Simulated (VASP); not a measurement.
# TaS2 (R3m) in VASP: equation of state, part 2 of 2

VASP 6.6.1. Earlier steps stand in the parts before.

**3. Equation of state, PBE, 19.54 Å³/atom (volume scaled by 0.96)**

INCAR reads:

```
ALGO = Normal
EDIFF = 1E-7
ENCUT = 520
GGA = PE
ISIF = 2
ISMEAR = -1
LASPH = T
LCHARG = F
LREAL = F
LWAVE = F
NBANDS = 18
NELM = 80
PREC = Accurate
SIGMA = 0.05
```

KPOINTS reads:

```
k-points
0
Gamma
  9 9 9
```

POSCAR reads:

```
TaS2
1.0
    1.6462587237      0.9504679173      6.2428839959
   -1.6462587237      0.9504679173      6.2428839959
    0.0000000000     -1.9009358346      6.2428839959
Ta S
1 2
Direct
    0.1667489900      0.1667489900      0.1667489900
    0.4184459300      0.4184459300      0.4184459300
    0.5818050800      0.5818050800      0.5818050800
```

Potentials or basis: VASP PAW PBE potentials, release 64 (Ta_pv, S).

Command:

```
cat potpaw_PBE.64/Ta_pv/POTCAR potpaw_PBE.64/S/POTCAR > POTCAR
mpirun -np 1 vasp_std > vasp.out
```

OUTCAR:

```text
EDIFF = 1E-7
   ENCUT = 520
   GGA = PE
   ISIF = 2
   ISMEAR = -1
   LASPH = T
   LREAL = F
   NELM = 80
   PREC = Accurate

 Found     85 irreducible k-points:

 Following reciprocal coordinates:
            Coordinates               Weight
  0.000000  0.000000  0.000000      1.000000
  0.111111 -0.000000 -0.000000      6.000000
  0.222222 -0.000000  0.000000      6.000000
  0.333333 -0.000000 -0.000000      6.000000
  0.444444 -0.000000  0.000000      6.000000
  0.111111  0.111111 -0.000000      6.000000
   k-points           NKPTS =     85   k-points in BZ     NKDIM =     85   number of bands    NBANDS=     18
   number of dos      NEDOS =    301   number of ions     NIONS =      3
   total plane-waves  NPLWV = 125000
   dimension x,y,z NGX =    50 NGY =   50 NGZ =   50
   dimension x,y,z NGXF=   100 NGYF=  100 NGZF=  100
   ions per type =               1   2
   NGX,Y,Z   is equivalent  to a cutoff of  12.74, 12.74, 12.74 a.u.
   NGXF,Y,Z  is equivalent  to a cutoff of  25.47, 25.47, 25.47 a.u.
 SYSTEM =  unknown system
   PREC   = accura    normal or accurate (medium, high low for compatibility)
   ISTART =      0    job   : 0-new  1-cont  2-samecut
   ICHARG =      2    charge: 1-file 2-atom 10-const
   ISPIN  =      1    spin polarized calculation?
   LNONCOLLINEAR =      F non collinear calculations
   LSORBIT =      F    spin-orbit coupling
   LASPH  =      T    aspherical Exc in radial PAW
   ENCUT  =  520.0 eV  38.22 Ry    6.18 a.u.  12.13 12.13 12.13*2*pi/ulx,y,z
   NELM   =     80;   NELMIN=  2; NELMDL= -5     # of ELM steps
   EDIFF  = 0.1E-06   stopping-criterion for ELM
   LREAL  =      F    real-space projection
   EDIFFG = 0.1E-05   stopping-criterion for IOM
   NSW    =      0    number of steps for IOM
   IBRION =     -1    ionic relax: 0-MD 1-quasi-New 2-CG
   NFREE  =      0    steps in history (QN), initial steepest desc. (CG)
   ISIF   =      2    stress and relaxation
   ISYM   =      2    0-nonsym 1-usesym 2-fastsym
   POTIM  = 0.5000    time-step for ionic-motion
   TEBEG  =    0.0;   TEEND  =   0.0 temperature during run
   PSTRESS=    0.0 pullay stress
   NELECT =      23.0000    total number of electrons
   NUPDOWN=      -1.0000    fix difference up-down
   EMIN   =  10.00;   EMAX   =-10.00  energy-range for DOS
   EFERMI =   0.00;   METHOD = LEGACY
   ISMEAR =    -1;   SIGMA  =   0.05  broadening in eV -4-tet -1-fermi 0-gaus
   EFERMI_NEDOS =   21; number of points for ismear=-14 and -15
   IALGO  =     38    algorithm
   IMIX   =      4    mixing-type and parameters
     AMIX     =   0.40;   BMIX     =  1.00
     AMIX_MAG =   1.60;   BMIX_MAG =  1.00
  volume/ion in A,a.u.               =      19.54       131.84
  Fermi-wavevector in a.u.,A,eV,Ry     =   1.198561  2.264952 19.545424  1.436548
  Thomas-Fermi vector in A             =   2.334447
   LORBIT       =      0    0 simple, 1 ext, 2 COOP (PROOUT), +10 PAW based schemes
   GGA     = PE    functional components
   LHFCALC =     F    Hartree Fock is set to
   AEXX    =    0.0000 exact exchange contribution
   IVDW    =     0    specifies the selected vdW correction
   LEPSILON=     F    determine dielectric tensor
   LRPA    =     F    only Hartree local field effects (RPA)
 non-spin polarized calculation
  energy-cutoff  :      520.00
  volume of cell :       58.61
 maximum number of plane-waves:      1593
 NGX is ok and might be reduce to    50
   NGX = 25   NGY = 25   NGZ = 25

 number of electron      22.9999999 magnetization

 Free energy of the ion-electron system (eV)
  ---------------------------------------------------
  ext. energy  EPLUGINS =         0.00000000
  ---------------------------------------------------
  free energy    TOTEN  =       -23.15831446 eV

  energy without entropy =      -23.14003551  energy(sigma->0) =      -23.14917498

 E-fermi :   4.5166     XC(G=0): -10.3169

 val. band max:        4.4977972694   @ k =  -0.4444   0.1111  -0.0000
 cond. band min:       4.5176440626   @ k =  -0.3333   0.2222   0.1111
 fundamental gap:      0.0198467933
 Fermi energy:         4.5166499701

 k-point     1 :       0.0000    0.0000    0.0000
  band No.  band energies     occupation
      1     -29.8740      2.00000
      2     -29.7326      2.00000
      3     -29.7326      2.00000
      4      -9.8173      2.00000
      5      -7.8539      2.00000
      6      -1.6675      2.00000
[... 10 lines left out ...]
     17       9.4119      0.00000
     18      12.7297      0.00000
[... 85 lines left out ...]
 k-point     6 :       0.1111    0.1111   -0.0000
  band No.  band energies     occupation
      1     -29.8660      2.00000
      2     -29.7746      2.00000
      3     -29.7421      2.00000
      4      -9.6254      2.00000
      5      -7.8289      2.00000
      6      -1.4138      2.00000
[... 10 lines left out ...]
     17      10.2920      0.00000
     18      13.4864      0.00000

 [... further k-points ...]

------------------------ aborting loop because EDIFF is reached ----------------------------------------

  FORCE on cell =-STRESS in cart. coord.  units (eV):
  Direction    XX          YY          ZZ          XY          YZ          ZX
  --------------------------------------------------------------------------------------
  -------------------------------------------------------------------------------------
  Total        2.3675849      2.3675849      3.0581036      0.0000000      0.0000000      0.0000000
  in kB       64.7208293     64.7208294     83.5970024      0.0000000      0.0000000      0.0000000
  external PRESSURE =      71.0128870 kB  Pullay stress =       0.0000000 kB

 VOLUME and BASIS-vectors are now :
 -----------------------------------------------------------------------------
  energy-cutoff  :      520.00
  volume of cell :       58.61
      direct lattice vectors                 reciprocal lattice vectors
     1.646258724  0.950467917  6.242883996     0.303718968  0.175352228  0.053394126
    -1.646258724  0.950467917  6.242883996    -0.303718968  0.175352228  0.053394126
     0.000000000 -1.900935835  6.242883996     0.000000000 -0.350704455  0.053394126

 POSITION                                       TOTAL-FORCE (eV/Angst)
 -----------------------------------------------------------------------------------
      0.00000      0.00000      3.12298         0.000000      0.000000     -0.007248
      0.00000      0.00000      7.83693         0.000000      0.000000     -0.847241
      0.00000      0.00000     10.89642         0.000000     -0.000000      0.854489
 -----------------------------------------------------------------------------------
    total drift:                                0.000000      0.000000      0.000126

  FREE ENERGIE OF THE ION-ELECTRON SYSTEM (eV)
  ---------------------------------------------------
  free  energy   TOTEN  =       -23.1583144621 eV

  energy  without entropy=      -23.1400355071  energy(sigma->0) =      -23.14917498
```

OSZICAR:

```text
N       E                     dE             d eps       ncg     rms          rms(c)
DAV:   1     0.154884951381E+03    0.15488E+03   -0.11831E+04  3068   0.116E+03
DAV:   2    -0.175846297493E+02   -0.17247E+03   -0.16909E+03  3916   0.293E+02
DAV:   3    -0.245492694932E+02   -0.69646E+01   -0.69117E+01  3992   0.564E+01
DAV:   4    -0.246294561322E+02   -0.80187E-01   -0.80135E-01  3950   0.659E+00
DAV:   5    -0.246308920850E+02   -0.14360E-02   -0.14359E-02  3968   0.861E-01    0.208E+01
DAV:   6    -0.232760439115E+02    0.13548E+01   -0.55036E+00  3606   0.142E+01    0.106E+01
DAV:   7    -0.231674332807E+02    0.10861E+00   -0.66517E-01  3388   0.481E+00    0.442E+00
DAV:   8    -0.231613122474E+02    0.61210E-02   -0.13987E-01  3958   0.229E+00    0.117E+00
DAV:   9    -0.231584432774E+02    0.28690E-02   -0.83625E-03  3688   0.630E-01    0.503E-01
DAV:  10    -0.231582400475E+02    0.20323E-03   -0.36049E-03  3556   0.354E-01    0.861E-02
DAV:  11    -0.231582854611E+02   -0.45414E-04   -0.25701E-04  3384   0.986E-02    0.280E-02
DAV:  12    -0.231583087613E+02   -0.23300E-04   -0.31637E-05  3734   0.380E-02    0.158E-02
DAV:  13    -0.231583140160E+02   -0.52547E-05   -0.11759E-05  3454   0.228E-02    0.586E-03
DAV:  14    -0.231583143850E+02   -0.36894E-06   -0.11652E-06  3846   0.690E-03    0.221E-03
DAV:  15    -0.231583144621E+02   -0.77178E-07   -0.11043E-07  3278   0.217E-03
   1 F= -.23158314E+02 E0= -.23149175E+02  d E =-.182790E-01
```

Wall time 3.6 min (1 thread of AMD EPYC 9R45 (Zen 5), shared host); peak memory 0.33 GiB.

Results:

- Free energy: -23.1583 eV
- Pressure: 7.1 GPa
- Largest force: 0.854 eV/Å
- Band gap on the k mesh: none (metal or under the smearing width)

**4. Equation of state, PBE, 19.94 Å³/atom (volume scaled by 0.98)**

INCAR reads:

```
  PREC = Accurate
  ENCUT = 520
  EDIFF = 1E-7
  ISMEAR = -1
  SIGMA = 0.05
  LREAL = False
  LASPH = True
  NELM = 80
  ALGO = Normal
  ISIF = 2
  LWAVE = False
  LCHARG = False
  GGA = PE
  NBANDS = 18
```

KPOINTS reads:

```
regular mesh
0
Gamma
  9 9 9
```

POSCAR reads:

```
TaS2
1.0
    1.6576125910      0.9570230756      6.2859397289
   -1.6576125910      0.9570230756      6.2859397289
    0.0000000000     -1.9140461512      6.2859397289
Ta S
1 2
Direct
    0.1667489900      0.1667489900      0.1667489900
    0.4184459300      0.4184459300      0.4184459300
    0.5818050800      0.5818050800      0.5818050800
```

Command:

```
cat potpaw_PBE.64/Ta_pv/POTCAR potpaw_PBE.64/S/POTCAR > POTCAR
mpirun -np 1 vasp_std > vasp.out
```

Run time: 3.2 min. Hardware: 1 thread of AMD EPYC 9R45 (Zen 5), shared host; peak memory 0.34 GiB.

Results (log left out):

```yaml
Free_energy: -23.2012 eV
Pressure: 4.1 GPa
Largest_force: 0.509 eV/Å
Band_gap_on_the_k_mesh: none (metal or under the smearing width)
```

**5. Equation of state, PBE, 20.76 Å³/atom (volume scaled by 1.02)**

INCAR reads:

```
PREC = Accurate
ENCUT = 520
EDIFF = 1E-7
ISMEAR = -1
SIGMA = 0.05
LREAL = False
LASPH = True
NELM = 60
ALGO = Normal
ISIF = 2
LWAVE = False
LCHARG = False
GGA = PE
NBANDS = 18
```

KPOINTS reads:

```
Automatic mesh
0
Gamma
  9 9 9
```

POSCAR reads:

```
TaS2
1.0
    1.6798650797      0.9698705560      6.3703248281
   -1.6798650797      0.9698705560      6.3703248281
    0.0000000000     -1.9397411120      6.3703248281
Ta S
1 2
Direct
    0.1667489900      0.1667489900      0.1667489900
    0.4184459300      0.4184459300      0.4184459300
    0.5818050800      0.5818050800      0.5818050800
```

Command:

```
cat potpaw_PBE.64/Ta_pv/POTCAR potpaw_PBE.64/S/POTCAR > POTCAR
mpirun -np 1 vasp_std > vasp.out
```

Run time: 3 min. Hardware: 1 thread of AMD EPYC 9R45 (Zen 5), shared host; peak memory 0.34 GiB.

Results (log left out):

- Free energy: -23.2238 eV
- Pressure: -1.1 GPa
- Largest force: 0.111 eV/Å
- Band gap on the k mesh: none (metal or under the smearing width)

**6. Equation of state, PBE, 21.16 Å³/atom (volume scaled by 1.04)**

INCAR reads:

```
SYSTEM = TaS2
  ALGO = Normal
  EDIFF = 1E-7
  ENCUT = 520
  GGA = PE
  ISIF = 2
  ISMEAR = -1
  LASPH = .True.
  LCHARG = .False.
  LREAL = .False.
  LWAVE = .False.
  NBANDS = 18
  NELM = 60
  PREC = Accurate
  SIGMA = 0.05
```

KPOINTS reads:

```
k-points
0
Gamma
  9 9 9
  0 0 0
```

POSCAR reads:

```
TaS2
1.0
    1.6907736002      0.9761685932      6.4116917329
   -1.6907736002      0.9761685932      6.4116917329
    0.0000000000     -1.9523371864      6.4116917329
Ta S
1 2
Direct
    0.1667489900      0.1667489900      0.1667489900
    0.4184459300      0.4184459300      0.4184459300
    0.5818050800      0.5818050800      0.5818050800
```

Potentials or basis: VASP PAW PBE potentials, release 64 (Ta_pv, S).

Command:

```
cat potpaw_PBE.64/Ta_pv/POTCAR potpaw_PBE.64/S/POTCAR > POTCAR
mpirun -np 1 vasp_std > vasp.out
```

It took 3.2 min on 1 thread of AMD EPYC 9R45 (Zen 5), shared host; peak memory 0.35 GiB.

Results (log left out):

```
Free energy            : -23.2076 eV
Pressure               : -3.3 GPa
Largest force          : 0.386 eV/Å
Band gap on the k mesh : none (metal or under the smearing width)
```

**7. Equation of state, PBE, 21.57 Å³/atom (volume scaled by 1.06)**

INCAR reads:

```
SYSTEM = TaS2
ALGO = Normal
EDIFF = 1E-7
ENCUT = 520
GGA = PE
ISIF = 2
ISMEAR = -1
LASPH = .TRUE.
LCHARG = .FALSE.
LREAL = .FALSE.
LWAVE = .FALSE.
NBANDS = 18
NELM = 100
PREC = Accurate
SIGMA = 0.05
```

KPOINTS reads:

```
k-points
0
G
  9 9 9
  0 0 0
```

POSCAR reads:

```
TaS2
1.0
    1.7015431491      0.9823863952      6.4525316348
   -1.7015431491      0.9823863952      6.4525316348
    0.0000000000     -1.9647727904      6.4525316348
Ta S
1 2
Direct
    0.1667489900      0.1667489900      0.1667489900
    0.4184459300      0.4184459300      0.4184459300
    0.5818050800      0.5818050800      0.5818050800
```

Command:

```
cat potpaw_PBE.64/Ta_pv/POTCAR potpaw_PBE.64/S/POTCAR > POTCAR
mpirun -np 1 vasp_std > vasp.out
```

Run time: 3.1 min. Hardware: 1 thread of AMD EPYC 9R45 (Zen 5), shared host; peak memory 0.34 GiB.

It converged, with:

```yaml
Free_energy: -23.1755 eV
Pressure: -5.2 GPa
Largest_force: 0.640 eV/Å
Band_gap_on_the_k_mesh: none (metal or under the smearing width)
```

**8. Equation of state, PBE**

No new run: the results of the series are fitted here.

What came out:

* Equilibrium volume: 20.59 Å³/atom
* Bulk modulus at fixed shape and positions: 123 GPa
* Pressure derivative of the bulk modulus: 4.2

Energy against volume, from the lowest point:
| volume (Å³/atom) | energy (meV/atom) |
| --- | --- |
| 19.130 | 44.18 |
| 19.537 | 21.84 |
| 19.944 | 7.54 |
| 20.351 | 0.50 |
| 20.758 | 0.00 |
| 21.165 | 5.40 |
| 21.572 | 16.11 |

Caveat: the cell was scaled at fixed shape and fractional positions, which overstates the stiffness of a crystal with free parameters, most of all of layers and chains.
